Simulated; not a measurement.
## Cu₃Sb: input, output and frames of a trajectory

All numbers below come from DFT PBE, scalar-relativistic, plane waves, PAW. Cutoff 420 eV, shifted (0.5, 0.5, 0.5 steps) 4×4×2 k-points, Fermi–Dirac smearing of 0.05 eV. The mesh is coarse. No spin polarisation.

24 atoms, starting at 1.00 times the perfect crystal's volume (space group Fm-3m); Langevin thermostat at 150 K (friction 0.02 fs⁻¹), fixed cell; 27 steps of 3 fs. The run is short and not equilibrated.

The run converged.

The run took 6.9 min on 4 threads of AMD EPYC 9R45 96-Core Processor (Zen 5), on a shared host, peak memory 3.3 GiB.

Command:
```bash
dft run input.yaml --threads 4 --pin off --max-ram 9216MiB --backend cpu --events-out ev --progress --plain --runs-dir out
```

Input:
```yaml
crystal:
  lattice:
    - [-3.1249113172, 3.1249113172, -6.2498226344]
    - [3.1249113172, 6.2498226344, -3.1249113172]
    - [3.1249113172, -3.1249113172, -6.2498226344]
  atoms:
    - { symbol: Cu, position: [0.25, 0.0, 0.25] }
    - { symbol: Cu, position: [0.9166666667, 0.6666666667, 0.25] }
    - { symbol: Cu, position: [0.5833333333, 0.3333333333, 0.25] }
    - { symbol: Cu, position: [0.0833333333, 0.3333333333, 0.75] }
    - { symbol: Cu, position: [0.75, 0.0, 0.75] }
    - { symbol: Cu, position: [0.4166666667, 0.6666666667, 0.75] }
    - { symbol: Cu, position: [0.5416666667, 0.6666666667, 0.375] }
    - { symbol: Cu, position: [0.2083333333, 0.3333333333, 0.375] }
    - { symbol: Cu, position: [0.875, 1.0, 0.375] }
    - { symbol: Cu, position: [0.375, 1.0, 0.875] }
    - { symbol: Cu, position: [0.0416666667, 0.6666666667, 0.875] }
    - { symbol: Cu, position: [0.7083333333, 0.3333333333, 0.875] }
    - { symbol: Cu, position: [0.9583333333, 0.3333333333, 0.125] }
    - { symbol: Cu, position: [0.625, 0.0, 0.125] }
    - { symbol: Cu, position: [0.2916666667, 0.6666666667, 0.125] }
    - { symbol: Cu, position: [0.7916666667, 0.6666666667, 0.625] }
    - { symbol: Cu, position: [0.4583333333, 0.3333333333, 0.625] }
    - { symbol: Cu, position: [0.125, 0.0, 0.625] }
    - { symbol: Sb, position: [0.3333333333, 0.3333333333, 0.0] }
    - { symbol: Sb, position: [0.0, 0.0, 0.0] }
    - { symbol: Sb, position: [0.6666666667, 0.6666666667, 0.0] }
    - { symbol: Sb, position: [0.1666666667, 0.6666666667, 0.5] }
    - { symbol: Sb, position: [0.8333333333, 0.3333333333, 0.5] }
    - { symbol: Sb, position: [0.5, 0.0, 0.5] }
basis:
  ecutwfc: 420
kpoints:
  mp_grid: { grid: [4, 4, 2], shift: [0.5, 0.5, 0.5] }
hamiltonian:
  xc: pbe
scf:
  occupations: { method: fermi_dirac, width: 0.05 }
  lower_state_search: "off"
  convergence: { dr2_threshold: 1.0e-07 }
output:
  forces: true
  stress: true
md:
  timestep: 3.0
  n_steps: 27
  ensemble: nvt_langevin
  temperature: 150.0
  initial_velocities: maxwell_boltzmann
  seed: 14759
  friction: 0.02
```

Output (its end):
```
...
  E_band       = -7617.587458
  E_kinetic    = 6648.479315
  E_local      = -88028.814392  (includes V_loc(G=0)·N_el)
  E_nonlocal   = 9302.857675
  E_hartree    = 39195.696630
  E_xc         = -2430.582912
  E_vxc        = -2642.180412  (∫ρ·V_xc dr)
  E_paw        = -57487.035223  (= ΣΔE_a)
  E_vpaw       = -11289.318565  (= ΣTr[D̂ρ^β])
  E_aug_tail   = 0.005067  (compensation charges beyond the density's cutoff)
  E_ewald      = -65355.852607
  E_smearing   = -0.062520  (= −TS)
  E_closure    = -0.000000  (closes the sum)
  Σ components = -158155.308967   (vs F -158155.308967, Δ=0.00e0)
--- Forces (eV/Å), atoms counted from 1 ---
  atom   1  Cu    -0.12500148    -0.10816831     0.13244190
  atom   2  Cu     0.12943303     0.06738019     0.30685893
  atom   3  Cu    -0.11518914    -0.35580602     0.26547732
  atom   4  Cu    -0.01466163    -0.18189614    -0.15468269
  atom   5  Cu    -0.07664384     0.39181056    -0.10057329
  atom   6  Cu    -0.22129013    -0.20223642     0.18769953
  atom   7  Cu     0.13911025     0.33251786    -0.36327454
  atom   8  Cu     0.08482937     0.06265170    -0.13944783
  atom   9  Cu     0.25711438     0.09245282    -0.01557097
  atom  10  Cu     0.46523208     0.13477151     0.00730323
  atom  11  Cu    -0.09612104     0.07035754    -0.20695402
  atom  12  Cu     0.13299990    -0.26862566    -0.05642691
  atom  13  Cu     0.09827869     0.03291297     0.00270730
  atom  14  Cu    -0.20937197    -0.02714776    -0.17597933
  atom  15  Cu    -0.49409659     0.08876741    -0.12387576
  atom  16  Cu     0.16673481     0.03857383     0.32892413
  atom  17  Cu     0.10344476     0.00561734    -0.14078279
  atom  18  Cu     0.04782188    -0.11662923    -0.13785558
  atom  19  Sb    -0.07891365     0.47440923     0.15516254
  atom  20  Sb     0.03635185     0.37733255     0.54508567
  atom  21  Sb     0.24342712    -0.47627495    -0.20087377
  atom  22  Sb    -0.14329474    -0.12589052    -0.53339606
  atom  23  Sb     0.11316583    -0.00097706     0.47861270
  atom  24  Sb    -0.44334596    -0.30597357    -0.06057617
  max |Σ_I F_I| component: 7.01e-5 eV/Å
--- Stress (GPa, compression-positive) ---
        0.380529      -0.420743       0.242463
       -0.420743       0.540977       0.054191
        0.242463       0.054191       1.099613
  P = ⅓ Tr σ = 0.6737 GPa (6.737 kbar)
--- MD trajectory: 27 steps, t = 0.0 → 81.0 fs ---
  final state: T = 141.2 K   F+E_penalty+E_count = -158155.30896689 eV   E_kin = 0.438079 eV
```

Frames along the run (Å, eV/Å; dE is the potential energy from the first frame):

```xyz
24
Lattice="-3.125 3.125 -6.250 3.125 6.250 -3.125 3.125 -3.125 -6.250" Properties=species:S:1:pos:R:3:forces:R:3 pbc="T T T" time_fs=0.00 dE_eV=0.0000 T_K=144
Cu    0.000    0.000   -3.125    0.000    0.000    0.000
Cu    0.000    6.250   -9.375    0.000    0.000    0.000
Cu    0.000    3.125   -6.250    0.000    0.000    0.000
Cu    3.125    0.000   -6.250    0.000    0.000    0.000
Cu    0.000    0.000   -9.375    0.000    0.000    0.000
Cu    3.125    3.125   -9.375    0.000    0.000    0.000
Cu    1.562    4.687   -7.812    0.030   -0.026    0.001
Cu    1.562    1.562   -4.687    0.030   -0.026    0.001
Cu    1.562    7.812  -10.937    0.030   -0.026    0.001
Cu    4.687    4.687  -10.937    0.030   -0.026    0.001
Cu    4.687    1.562   -7.812    0.030   -0.026    0.001
Cu    1.562    1.562  -10.937    0.030   -0.026    0.001
Cu   -1.562    4.687   -7.812   -0.030    0.026   -0.001
Cu   -1.562    1.562   -4.687   -0.030    0.026   -0.001
Cu    1.562    4.687   -4.687   -0.030    0.026   -0.001
Cu    1.562    4.687  -10.937   -0.030    0.026   -0.001
Cu    1.562    1.562   -7.812   -0.030    0.026   -0.001
Cu    1.562   -1.562   -4.687   -0.030    0.026   -0.001
Sb    0.000    3.125   -3.125    0.000    0.000    0.000
Sb    0.000    0.000    0.000    0.000    0.000    0.000
Sb    0.000    6.250   -6.250    0.000    0.000    0.000
Sb    3.125    3.125   -6.250    0.000    0.000    0.000
Sb    0.000    3.125   -9.375    0.000    0.000    0.000
Sb    0.000    0.000   -6.250    0.000    0.000    0.000
24
Lattice="-3.125 3.125 -6.250 3.125 6.250 -3.125 3.125 -3.125 -6.250" Properties=species:S:1:pos:R:3:forces:R:3 pbc="T T T" time_fs=9.00 dE_eV=0.0117 T_K=138
Cu    0.010    0.013   -3.120   -0.041   -0.005   -0.007
Cu    0.015    6.230   -9.400   -0.025    0.027    0.063
Cu   -0.015    3.135   -6.248    0.025   -0.034   -0.002
Cu    3.121   -0.020   -6.244   -0.005    0.005   -0.020
Cu    0.013   -0.009   -9.368   -0.020    0.024   -0.003
Cu    3.121    3.130   -9.394    0.016   -0.023    0.048
Cu    1.559    4.675   -7.797    0.024    0.011   -0.035
Cu    1.564    1.546   -4.676    0.042    0.033   -0.015
Cu    1.551    7.808  -10.943    0.077   -0.021   -0.012
Cu    4.671    4.681  -10.918    0.038    0.035   -0.033
Cu    4.682    1.562   -7.787    0.054   -0.025   -0.060
Cu    1.572    1.569  -10.937    0.017   -0.082   -0.021
Cu   -1.565    4.682   -7.813    0.031    0.062   -0.016
Cu   -1.564    1.576   -4.693   -0.076    0.029    0.005
Cu    1.577    4.687   -4.697   -0.079    0.019    0.023
Cu    1.547    4.674  -10.945    0.035    0.089   -0.010
Cu    1.570    1.562   -7.810   -0.045    0.025   -0.007
Cu    1.550   -1.552   -4.680   -0.017   -0.044   -0.008
Sb    0.002    3.124   -3.123    0.021    0.027    0.013
Sb   -0.005    0.006   -0.018   -0.012   -0.011    0.157
Sb    0.004    6.256   -6.246    0.004   -0.012   -0.077
Sb    3.115    3.127   -6.250    0.049   -0.034    0.003
Sb    0.009    3.120   -9.388   -0.007   -0.023    0.133
Sb    0.001    0.018   -6.233   -0.106   -0.069   -0.118
24
Lattice="-3.125 3.125 -6.250 3.125 6.250 -3.125 3.125 -3.125 -6.250" Properties=species:S:1:pos:R:3:forces:R:3 pbc="T T T" time_fs=21.00 dE_eV=0.0732 T_K=147
Cu    0.016    0.030   -3.121   -0.075   -0.021   -0.025
Cu    0.027    6.210   -9.444   -0.042    0.052    0.177
Cu   -0.026    3.155   -6.252    0.028   -0.072    0.009
Cu    3.118   -0.032   -6.224   -0.016   -0.024   -0.077
Cu    0.040   -0.027   -9.353   -0.061    0.054   -0.003
Cu    3.119    3.139   -9.412    0.008   -0.068    0.116
Cu    1.544    4.656   -7.771    0.025    0.085   -0.102
Cu    1.575    1.530   -4.674   -0.001    0.113   -0.008
Cu    1.538    7.797  -10.948    0.153    0.012   -0.060
Cu    4.643    4.664  -10.887    0.101    0.142   -0.060
Cu    4.666    1.569   -7.759    0.094   -0.039   -0.123
Cu    1.581    1.577  -10.923    0.034   -0.164   -0.093
Cu   -1.580    4.674   -7.815    0.143    0.120   -0.025
Cu   -1.560    1.606   -4.702   -0.129   -0.004   -0.016
Cu    1.598    4.683   -4.708   -0.168    0.018    0.043
Cu    1.530    4.658  -10.950    0.137    0.190   -0.044
Cu    1.576    1.568   -7.810   -0.054    0.024   -0.028
Cu    1.540   -1.558   -4.676   -0.010   -0.092   -0.007
Sb    0.003    3.118   -3.119    0.071    0.071    0.030
Sb   -0.009    0.009   -0.043    0.006   -0.026    0.350
Sb    0.012    6.276   -6.237   -0.019   -0.100   -0.237
Sb    3.105    3.126   -6.250    0.115   -0.023   -0.019
Sb    0.023    3.122   -9.417   -0.100   -0.091    0.386
Sb    0.008    0.041   -6.218   -0.242   -0.159   -0.184
24
Lattice="-3.125 3.125 -6.250 3.125 6.250 -3.125 3.125 -3.125 -6.250" Properties=species:S:1:pos:R:3:forces:R:3 pbc="T T T" time_fs=30.00 dE_eV=0.1360 T_K=116
Cu    0.022    0.053   -3.127   -0.104   -0.058   -0.020
Cu    0.033    6.202   -9.468   -0.064    0.056    0.247
Cu   -0.026    3.173   -6.256    0.015   -0.105    0.033
Cu    3.117   -0.027   -6.215   -0.020   -0.060   -0.109
Cu    0.053   -0.045   -9.342   -0.089    0.089   -0.006
Cu    3.115    3.152   -9.419   -0.002   -0.097    0.153
Cu    1.525    4.647   -7.754    0.045    0.141   -0.135
Cu    1.578    1.520   -4.671    0.016    0.163   -0.005
Cu    1.519    7.790  -10.944    0.216    0.040   -0.100
Cu    4.626    4.655  -10.868    0.129    0.221   -0.061
Cu    4.652    1.569   -7.752    0.116   -0.035   -0.161
Cu    1.589    1.577  -10.911    0.030   -0.198   -0.131
Cu   -1.581    4.671   -7.818    0.198    0.163   -0.028
Cu   -1.558    1.623   -4.708   -0.180   -0.009   -0.035
Cu    1.614    4.687   -4.707   -0.231    0.018    0.034
Cu    1.513    4.652  -10.951    0.193    0.238   -0.058
Cu    1.579    1.581   -7.814   -0.056   -0.012   -0.029
Cu    1.532   -1.557   -4.676    0.005   -0.108   -0.010
Sb   -0.001    3.110   -3.118    0.109    0.111    0.057
Sb   -0.010    0.016   -0.060    0.014   -0.019    0.496
Sb    0.008    6.292   -6.228   -0.015   -0.157   -0.317
Sb    3.100    3.128   -6.250    0.125   -0.017   -0.043
Sb    0.031    3.119   -9.427   -0.170   -0.135    0.485
Sb    0.005    0.059   -6.206   -0.279   -0.229   -0.257
24
Lattice="-3.125 3.125 -6.250 3.125 6.250 -3.125 3.125 -3.125 -6.250" Properties=species:S:1:pos:R:3:forces:R:3 pbc="T T T" time_fs=42.00 dE_eV=0.2192 T_K=114
Cu    0.024    0.081   -3.139   -0.134   -0.084   -0.002
Cu    0.028    6.191   -9.487   -0.048    0.058    0.332
Cu   -0.024    3.195   -6.254   -0.004   -0.174    0.072
Cu    3.118   -0.014   -6.206   -0.047   -0.136   -0.139
Cu    0.052   -0.075   -9.329   -0.117    0.174   -0.011
Cu    3.117    3.162   -9.418   -0.023   -0.112    0.159
Cu    1.505    4.629   -7.724    0.048    0.235   -0.212
Cu    1.581    1.519   -4.673    0.005    0.179   -0.024
Cu    1.497    7.787  -10.932    0.301    0.040   -0.145
Cu    4.605    4.663  -10.857    0.202    0.221   -0.033
Cu    4.639    1.567   -7.743    0.107   -0.006   -0.207
Cu    1.608    1.567  -10.897   -0.006   -0.207   -0.139
Cu   -1.567    4.666   -7.817    0.221    0.189   -0.028
Cu   -1.564    1.657   -4.713   -0.185   -0.071   -0.076
Cu    1.639    4.687   -4.695   -0.349    0.042    0.002
Cu    1.485    4.651  -10.964    0.250    0.278   -0.024
Cu    1.580    1.595   -7.820   -0.065   -0.045   -0.024
Cu    1.514   -1.563   -4.665    0.058   -0.112   -0.037
Sb   -0.002    3.095   -3.112    0.157    0.162    0.093
Sb   -0.008    0.017   -0.078   -0.036    0.108    0.627
Sb   -0.005    6.312   -6.218    0.076   -0.257   -0.374
Sb    3.091    3.136   -6.244    0.146   -0.056   -0.115
Sb    0.034    3.117   -9.441   -0.197   -0.213    0.566
Sb    0.004    0.062   -6.197   -0.359   -0.211   -0.262
24
Lattice="-3.125 3.125 -6.250 3.125 6.250 -3.125 3.125 -3.125 -6.250" Properties=species:S:1:pos:R:3:forces:R:3 pbc="T T T" time_fs=51.00 dE_eV=0.2786 T_K=90
Cu    0.016    0.102   -3.147   -0.136   -0.106    0.011
Cu    0.019    6.185   -9.504   -0.026    0.076    0.382
Cu   -0.021    3.218   -6.263   -0.041   -0.239    0.131
Cu    3.118   -0.002   -6.205   -0.068   -0.202   -0.167
Cu    0.048   -0.090   -9.326   -0.134    0.234   -0.010
Cu    3.123    3.170   -9.421   -0.059   -0.128    0.179
Cu    1.491    4.623   -7.709    0.069    0.293   -0.271
Cu    1.584    1.522   -4.675   -0.028    0.161   -0.061
Cu    1.486    7.786  -10.928    0.344    0.056   -0.167
Cu    4.587    4.669  -10.855    0.291    0.212   -0.004
Cu    4.641    1.563   -7.737    0.054    0.041   -0.242
Cu    1.612    1.563  -10.887    0.010   -0.221   -0.140
Cu   -1.548    4.665   -7.828    0.188    0.167    0.017
Cu   -1.568    1.675   -4.710   -0.158   -0.101   -0.114
Cu    1.648    4.695   -4.686   -0.422    0.050   -0.040
Cu    1.464    4.653  -10.977    0.291    0.291    0.024
Cu    1.580    1.592   -7.819   -0.057   -0.031   -0.054
Cu    1.507   -1.567   -4.655    0.062   -0.106   -0.067
Sb    0.007    3.084   -3.109    0.128    0.222    0.116
Sb   -0.009    0.010   -0.079   -0.027    0.264    0.629
Sb   -0.019    6.331   -6.215    0.147   -0.388   -0.368
Sb    3.085    3.142   -6.236    0.124   -0.062   -0.224
Sb    0.029    3.116   -9.454   -0.151   -0.274    0.651
Sb    0.001    0.064   -6.199   -0.398   -0.210   -0.211
24
Lattice="-3.125 3.125 -6.250 3.125 6.250 -3.125 3.125 -3.125 -6.250" Properties=species:S:1:pos:R:3:forces:R:3 pbc="T T T" time_fs=60.00 dE_eV=0.3103 T_K=114
Cu    0.011    0.114   -3.157   -0.132   -0.115    0.038
Cu    0.002    6.189   -9.508    0.013    0.095    0.385
Cu   -0.015    3.238   -6.273   -0.087   -0.304    0.196
Cu    3.117    0.004   -6.207   -0.085   -0.230   -0.187
Cu    0.035   -0.101   -9.330   -0.128    0.289   -0.008
Cu    3.129    3.181   -9.412   -0.105   -0.141    0.158
Cu    1.478    4.625   -7.700    0.096    0.340   -0.332
Cu    1.580    1.528   -4.675   -0.004    0.136   -0.099
Cu    1.484    7.794  -10.935    0.338    0.041   -0.160
Cu    4.574    4.678  -10.858    0.361    0.188    0.029
Cu    4.642    1.570   -7.741    0.016    0.043   -0.256
Cu    1.607    1.561  -10.885    0.058   -0.239   -0.112
Cu   -1.529    4.670   -7.832    0.156    0.124    0.051
Cu   -1.565    1.684   -4.701   -0.139   -0.102   -0.141
Cu    1.651    4.704   -4.684   -0.454    0.061   -0.069
Cu    1.441    4.664  -10.995    0.304    0.265    0.108
Cu    1.577    1.589   -7.815   -0.039   -0.034   -0.099
Cu    1.502   -1.567   -4.653    0.063   -0.101   -0.083
Sb    0.024    3.070   -3.104    0.049    0.323    0.123
Sb   -0.007    0.005   -0.074   -0.014    0.357    0.583
Sb   -0.028    6.347   -6.213    0.172   -0.470   -0.333
Sb    3.081    3.147   -6.238    0.077   -0.029   -0.264
Sb    0.024    3.111   -9.460   -0.071   -0.260    0.661
Sb    0.001    0.070   -6.202   -0.447   -0.234   -0.192
24
Lattice="-3.125 3.125 -6.250 3.125 6.250 -3.125 3.125 -3.125 -6.250" Properties=species:S:1:pos:R:3:forces:R:3 pbc="T T T" time_fs=72.00 dE_eV=0.3218 T_K=134
Cu    0.009    0.124   -3.168   -0.126   -0.116    0.086
Cu   -0.041    6.207   -9.502    0.101    0.091    0.350
Cu   -0.007    3.249   -6.282   -0.129   -0.353    0.257
Cu    3.098    0.007   -6.217   -0.053   -0.213   -0.186
Cu    0.012   -0.118   -9.326   -0.106    0.367   -0.054
Cu    3.140    3.194   -9.412   -0.169   -0.175    0.149
Cu    1.469    4.625   -7.701    0.135    0.362   -0.365
Cu    1.580    1.529   -4.677    0.033    0.092   -0.148
Cu    1.490    7.801  -10.963    0.296    0.059   -0.068
Cu    4.553    4.701  -10.860    0.442    0.126    0.036
Cu    4.653    1.585   -7.760   -0.057    0.044   -0.233
Cu    1.598    1.568  -10.901    0.097   -0.253   -0.054
Cu   -1.508    4.693   -7.819    0.114    0.047    0.068
Cu   -1.559    1.685   -4.683   -0.146   -0.063   -0.174
Cu    1.653    4.719   -4.683   -0.506    0.090   -0.109
Cu    1.426    4.684  -11.011    0.243    0.160    0.235
Cu    1.563    1.582   -7.804    0.032   -0.014   -0.141
Cu    1.490   -1.557   -4.660    0.065   -0.109   -0.093
Sb    0.044    3.056   -3.100   -0.071    0.454    0.119
Sb   -0.007    0.004   -0.071    0.041    0.413    0.523
Sb   -0.036    6.359   -6.219    0.216   -0.500   -0.232
Sb    3.084    3.158   -6.228   -0.030   -0.080   -0.409
Sb    0.012    3.099   -9.452    0.070   -0.188    0.567
Sb   -0.011    0.078   -6.207   -0.491   -0.242   -0.124
24
Lattice="-3.125 3.125 -6.250 3.125 6.250 -3.125 3.125 -3.125 -6.250" Properties=species:S:1:pos:R:3:forces:R:3 pbc="T T T" time_fs=81.00 dE_eV=0.3209 T_K=141
Cu    0.008    0.127   -3.180   -0.125   -0.108    0.132
Cu   -0.068    6.223   -9.493    0.129    0.067    0.307
Cu   -0.007    3.254   -6.285   -0.115   -0.356    0.265
Cu    3.082    0.009   -6.226   -0.015   -0.182   -0.155
Cu    0.002   -0.123   -9.324   -0.077    0.392   -0.101
Cu    3.150    3.205   -9.426   -0.221   -0.202    0.188
Cu    1.471    4.632   -7.704    0.139    0.333   -0.363
Cu    1.574    1.525   -4.683    0.085    0.063   -0.139
Cu    1.496    7.810  -10.980    0.257    0.092   -0.016
Cu    4.547    4.713  -10.856    0.465    0.135    0.007
Cu    4.662    1.588   -7.776   -0.096    0.070   -0.207
Cu    1.587    1.570  -10.908    0.133   -0.269   -0.056
Cu   -1.500    4.705   -7.798    0.098    0.033    0.003
Cu   -1.547    1.687   -4.677   -0.209   -0.027   -0.176
Cu    1.640    4.735   -4.681   -0.494    0.089   -0.124
Cu    1.429    4.711  -11.021    0.167    0.039    0.329
Cu    1.552    1.581   -7.794    0.103    0.006   -0.141
Cu    1.477   -1.542   -4.657    0.048   -0.117   -0.138
Sb    0.049    3.054   -3.100   -0.079    0.474    0.155
Sb   -0.005    0.015   -0.076    0.036    0.377    0.545
Sb   -0.041    6.364   -6.220    0.243   -0.476   -0.201
Sb    3.088    3.169   -6.213   -0.143   -0.126   -0.533
Sb    0.014    3.082   -9.446    0.113   -0.001    0.479
Sb   -0.032    0.092   -6.218   -0.443   -0.306   -0.061
```